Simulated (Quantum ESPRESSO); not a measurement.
## BeTe in Quantum ESPRESSO: convergence with k mesh

Input of the first run (k mesh 1 × 1 × 1); the others differ in this setting and in those tied to it:

pw.in

```
&CONTROL
  calculation = 'scf'
  prefix = 'pwscf'
  outdir = './tmp'
  pseudo_dir = './pseudo'
  tprnfor = .true.
  tstress = .true.
  disk_io = 'nowf'
/
&SYSTEM
  ibrav = 0
  nat = 2
  ntyp = 2
  ecutwfc = 88
  nbnd = 32
  occupations = 'smearing'
  smearing = 'fd'
  degauss = 0.00999582
  noncolin = .true.
  lspinorb = .true.
/
&ELECTRONS
  conv_thr = 4d-10
  electron_maxstep = 120
  mixing_beta = 0.5
/
ATOMIC_SPECIES
Te   127.6000 Te.upf
Be     9.0122 Be.upf
CELL_PARAMETERS angstrom
   0.0000000000    2.7700000000    2.7700000000
   2.7700000000    0.0000000000    2.7700000000
   2.7700000000    2.7700000000    0.0000000000
ATOMIC_POSITIONS crystal
Te     0.7466390000    0.7518100000    0.7455460000
Be     0.0051410000    0.0018870000   -0.0073730000
K_POINTS automatic
1 1 1 0 0 0
```

Potentials or basis: PseudoDojo 0.4 FR PBE standard.

The run is started by

```console
$ OMP_NUM_THREADS=1 pw.x -in pw.in > pw.out
```

The cell isn't the ideal one: atoms moved at random, drawn with an rms of 0.02 Å.

Hardware: 1 thread of Arm Neoverse V2, with other jobs on the host.

Q: The values tried are 1 × 1 × 1, 2 × 2 × 2, 3 × 3 × 3, 4 × 4 × 4, loosest first. From which on does the largest force stay within 0.005 eV/Å of the tightest run that finished?

A: From 3 × 3 × 3 on.

```tsv
k mesh	energy less the tightest run, at zero smearing (meV/atom)	pressure (GPa)	largest force (eV/Å)	gap on the mesh (eV)	SCF cycles	CPU time (s)	peak memory (GiB)
1 × 1 × 1	7812.40	67.71	0.119	2.832	10	5.2	0.12
2 × 2 × 2	862.48	12.91	0.252	1.422	8	31	0.14
3 × 3 × 3	131.75	6.40	0.241	1.804	8	51	0.17
4 × 4 × 4	0.00	5.07	0.237	1.497	8	130	0.25
```

Not settled before the last step: the energy (to 1 meV/atom), the pressure (to 0.1 GPa), the gap on the mesh (to 0.01 eV). Meshes of other sizes hit other points, so gaps and Fermi surfaces needn't settle smoothly. The tightest run that finished is the yardstick and may itself not be fully converged.

Caveat, for the tightest run too: the k mesh is coarse (spacing up to 0.49 Å⁻¹), so the values aren't converged.

The version of Quantum ESPRESSO was 7.5.
